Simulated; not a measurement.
**BAs (zincblende): the band gap by level of theory**

From the experimental literature:
- lattice constant a: 4.77659 ± 0.000477 Å (cubic a at 299.8 K; 299.8 K; TOF neutron powder diffraction, Rietveld; powder; “Thermal expansion coefficients of high thermal conducting BAs and BP materials”, 2019, arxiv:1906.04101)
- band gap: 1.82 eV (indirect gap from Tauc plot of optical absorption; 300 K; UV-visible absorption, indirect Tauc plot; Extrapolated from an indirect Tauc plot at room temperature; samples show defect-related sub-gap absorption tails; phonon and exciton energies not separated; “Photoluminescence mapping and time-domain thermo-photoluminescence for rapid imaging and measurement of thermal conductivity of boron arsenide”, 2019, arxiv:1910.07149)
- band gap: about 2.02 eV (indirect gap from square root of absorption coefficient, average of three samples; 300 K; transmission and reflection spectroscopy; Extrapolated from square root of absorption coefficient; average of several samples; sub-gap absorption from bulk and surface defects; “Optical properties of cubic boron arsenide”, 2019, arxiv:1911.04914)
- band gap: about 4.12 eV (direct gap from square of absorption coefficient, average of two samples; 300 K; spectroscopic ellipsometry; Extrapolated from square of absorption coefficient from ellipsometry; average of two samples; excitonic effects may contribute near the direct edge; “Optical properties of cubic boron arsenide”, 2019, arxiv:1911.04914)

The calculated numbers come from a plane-wave code. Calculated for a static, non-magnetic cell.

The cell is zincblende BAs; cell and atoms were relaxed with r2SCAN. The symmetry is F-43m (No. 216, cubic); conventional cell a = 4.784 Å, 13.68 Å³ an atom. Around B lie 4 As at 2.07 Å; around As lie 4 B at 2.07 Å.

```cif
data_structure
_symmetry_space_group_name_H-M 'P 1'
_symmetry_Int_Tables_number 1
_cell_length_a 3.3826
_cell_length_b 3.3826
_cell_length_c 3.3826
_cell_angle_alpha 60.000
_cell_angle_beta 60.000
_cell_angle_gamma 60.000
_cell_volume 27.37
loop_
_atom_site_label
_atom_site_type_symbol
_atom_site_fract_x
_atom_site_fract_y
_atom_site_fract_z
_atom_site_occupancy
B1 B 0.00000 0.00000 0.00000 1
As1 As 0.25000 0.25000 0.25000 1
```

Relaxed lattice by functional, symmetry kept:

| functional | k mesh | a (Å) | volume (Å³/atom) |
| --- | --- | --- | --- |
| PBE | 8×8×8 | 4.809 | 13.90 |
| r2SCAN | 8×8×8 | 4.784 | 13.68 |

On this one geometry the levels give:
```csv
level,k mesh,gap (eV),kind,edges,least direct gap (eV)
PBE,10×10×10,1.19,indirect,Γ → Γ–X (0.80),3.28
PBE+SOC,10×10×10,1.12,indirect,Γ → Γ–X (0.80),3.07
r2SCAN,10×10×10,1.37,indirect,Γ → Γ–X (0.80),3.44
HSE06,6×6×6,1.83,indirect,Γ → Γ–X (0.80),4.11
PBE0,6×6×6,2.51,indirect,Γ → Γ–X (0.80),4.79
"G0W0@PBE (81 empty bands, 120 eV, 6×6×6)",6×6×6,1.78,–,Γ → Γ–X (0.67) (mesh),–
```
PBE, PBE+SOC: smearing of 0.02 eV; the others have fixed occupations.
Wave cutoffs: 420 eV, 500 eV (r2SCAN).
Points off the special ones are mesh points or PBE's searched band edges, reused at the other levels.
The G0W0 gap is PBE's gap over the path plus the quasiparticle shift read on the mesh. The G0W0 figures hold for the stated bands, cutoff and mesh and aren't extrapolated.

HSE06 gives an indirect gap of 1.83 eV, from Γ to Γ–X (0.80 of the way from Γ); the least direct gap is 4.11 eV at Γ. Spin-orbit coupling changes the PBE gap by -0.06 eV, to 1.12 eV; at Γ the threefold valence level splits into a fourfold and a twofold level 0.21 eV apart, the fourfold one on top.

Set against the finite-basis gap of 1.78 eV from G0W0@PBE (81 empty bands, 120 eV, 6×6×6), the closest functional is HSE06, which differs by +0.05 eV, at about 11 times r2SCAN's cost; G0W0 itself took about 8 times r2SCAN's cost. The others: r2SCAN -0.41, PBE -0.59, PBE0 +0.73 eV. The yardstick's own error is a tenth of an eV or more. r2SCAN covers 29 % of the step from PBE to HSE06, while HSE06 needs about 11 times r2SCAN's cost (on a coarser mesh). Spin-orbit coupling moves the least or the direct gap by up to 0.20 eV, so it has to be included where a tenth of an eV counts. Among these functionals the gap stays indirect.

r2SCAN (ground state on 8×8×8): The clamped-ion dielectric constant comes out as 9.32 in all directions. Born charges, averaged over directions: B -0.37, As +0.37 e.

Set against measured values:
- Lattice constant a, measured 4.7766 Å: PBE 4.809 (+0.7 %), r2SCAN 4.784 (+0.1 %).
- Gap, measured 1.82 eV (indirect), the middle of 3 reports from 1.82 to 2.02 eV: PBE 1.19 (-0.63), PBE+SOC 1.12 (-0.70), r2SCAN 1.37 (-0.45), HSE06 1.83 (+0.01), PBE0 2.51 (+0.69), G0W0@PBE (81 empty bands, 120 eV, 6×6×6) 1.78 (-0.04) eV.
- Direct gap, measured 4.12 eV: PBE 3.28 (-0.84), PBE+SOC 3.07 (-1.05), r2SCAN 3.44 (-0.68), HSE06 4.11 (-0.01), PBE0 4.79 (+0.67) eV.
The calculated lattice is static; the measured one holds thermal expansion and zero-point motion. Measured gaps include zero-point and thermal shifts, optical ones also the exciton binding, and spin-orbit coupling, which only the levels marked +SOC hold. Reports marked as nanostructured, strained, doped, implanted or mixed samples, and transport gaps, were set aside.

The meshes of the hybrids are coarse, so their gaps aren't converged to the digits shown.

Time and hardware: 9 timed runs behind this (inputs of 2 atoms) needed 2.7 to 66 s of wall time each (median 9 s), on 2 threads of Arm Neoverse N1. Among them: PBE band structure, 2.7 s; r2SCAN single point, 5.1 s; PBE relaxation, 6.7 s; r2SCAN relaxation, 9 s; PBE0 single point, 53 s; HSE06 single point, 54 s. Launch command: `dft run input.yaml --threads 2 --pin off --max-ram 2211MiB --backend cpu --events-out ev --progress --plain --runs-dir out`. The times give a sense of scale, and aren't a controlled comparison. The hosts were shared with other jobs. The program was a development build.
